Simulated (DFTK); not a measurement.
Crystal: AlIr.

```xyz
2
Lattice="2.9946 0.0000 0.0000 0.0000 2.9946 0.0000 0.0000 0.0000 2.9946" Properties=species:S:1:pos:R:3 pbc="T T T"
Ir    1.4973    1.4973    1.4973
Al    0.0000    0.0000    0.0000
```

The cell comes from a database or a generator and needn't be the stable form of this composition.

Base run:

- Program: DFTK 0.8.2
- Functional: PBE
- Potentials or basis: cp2k.nc.sr.pbe.v0_1.largecore.gth (PBE, GTH, large core)
- Cutoff: 1034 eV
- k mesh: 9 × 9 × 9
- Occupations: fermi-dirac, width 0.05 eV
- Spin: no spin polarisation

Its results: band gap on the k mesh none (metal or under the smearing width); pressure 7.4 GPa.

Problem. The run is repeated on the same cell with these changes: potentials or basis from cp2k.nc.sr.pbe.v0_1.largecore.gth (PBE, GTH, large core) to SG15 1.2 (PBE); cutoff from 1034 eV to 1225 eV; valence electrons from 12 to 28. What comes out?

Solution. Band gap on the k mesh none (metal or under the smearing width); pressure 4.8 GPa.

Caveats: GTH potentials come without recommended cutoffs, and this one wasn't checked for convergence (some runs); this set keeps more shells in the core, which shifts pressures and gaps (some runs).

Of two timed runs behind this (PBE single point; inputs of 2 atoms), the shorter needed 38 s of wall time and the longer 86 s, on one thread of Intel Xeon 6975P-C (Granite Rapids). Launch command: `julia --threads=1 run.jl`. The hosts were shared, so the times are rough.
